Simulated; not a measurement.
CrWN2:

```
CELL_PARAMETERS angstrom
1.42846 0.82472 5.32955
-1.42846 0.82472 5.32955
0.00000 -1.64944 5.32955
ATOMIC_POSITIONS crystal
W 0.00161 0.00161 0.00161
Cr 0.16791 0.16791 0.16791
N 0.75263 0.75263 0.75263
N 0.58305 0.58305 0.58305
```

The cell comes from a database or a generator and needn't be the stable form of this composition.

Alike in all runs: program unnamed; functional PBEsol; potentials or basis built-in PAW; cutoff 420 eV (not typed: the program's choice for these potentials); k mesh 9 × 9 × 9; occupations fermi-dirac, width 0.05 eV.

The same cell was started in several ways:

```csv
start,free energy over the lowest (meV/atom),net moment (μB),site or absolute moments (μB),gap
"collinear spin, ferromagnetic start of up to 2.2 μB; fixed moment 2.2",7.3,2.20,"W +0.05; Cr +1.80; N -0.00, +0.01",-
"collinear spin, ferromagnetic start of up to 3 μB; fixed moment 3",29.8,3.00,"W +0.12; Cr +2.30; N +0.01, +0.04",-
"collinear spin, program default start; fixed moment 0",4.5,0.00,-,-
"collinear spin, ferromagnetic start of up to 1.5 μB; fixed moment 1.5",0.0,1.50,"W +0.02; Cr +1.27; N -0.01, +0.01",-
"collinear spin, ferromagnetic start of up to 4.5 μB; fixed moment 4.5",318.8,4.50,"W +0.41; Cr +2.89; N +0.08, +0.13",-
"collinear spin, ferromagnetic start of up to 3.8 μB; fixed moment 3.8",97.9,3.80,"W +0.22; Cr +2.72; N +0.03, +0.08",-
"collinear spin, ferromagnetic start of up to 6 μB; fixed moment 6",1066.6,6.00,"W +0.93; Cr +3.05; N +0.17, +0.26",-
"collinear spin, ferromagnetic start of up to 0.8 μB; fixed moment 0.8",0.5,0.80,"W +0.01; Cr +0.68; N -0.00, +0.01",-
```

All polarised runs hold their moment fixed, so the table maps the energy against it. A still lower state may exist.

Caveats: the total moment is fixed, so each spin has its own Fermi level; a cell with one magnetic atom can't hold antiferromagnetic order, which such compounds often take (some runs).

Time and hardware: 8 timed runs behind this (PBEsol single point; inputs of 4 atoms) took 2.9 to 8.1 s of wall time each (median 6.1 s), on 2 threads of Intel Xeon 6975P-C (Granite Rapids). Launch command: `dft run input.yaml --threads 2 --pin off --max-ram 5632MiB --backend cpu --events-out ev --progress --plain --runs-dir out`. The hosts were shared, and the program was a development build.
